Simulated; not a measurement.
NaBi:

```
Bi Na
1.0
     3.40520    0.00000    0.00000
     0.00000    3.40520    0.00000
     0.00000    0.00000    4.86714
Bi Na
1 1
Cartesian
  0.0000 0.0000 0.0000
  1.7026 1.7026 2.4336
```

The cell is a database's computed one.

Base run:

| Item | Value |
| --- | --- |
| Program | unnamed code |
| Functional | BLYP |
| Potentials or basis | all-electron LAPW, scalar-relativistic |
| Cutoff | 163 eV (chosen from the basis error) |
| Basis error allowed | 0.001 eV/atom |
| k mesh | 8 × 8 × 6 |
| Occupations | fermi-dirac, width 0.05 eV |
| Spin | no spin polarisation |

Its results: pressure 2.6 GPa.

**Question.** The run is repeated on the same cell with these changes: functional from BLYP to LDA. What comes out?

**Answer.** Pressure -2.0 GPa.

LDA binds more tightly than BLYP, so the same cell stands under less pressure.

Timing: of two timed runs behind this (inputs of 2 atoms), the shorter needed 15 s of wall time and the longer 16 s, on one thread of Arm Neoverse V2. The hosts were shared, and the program was a development build.
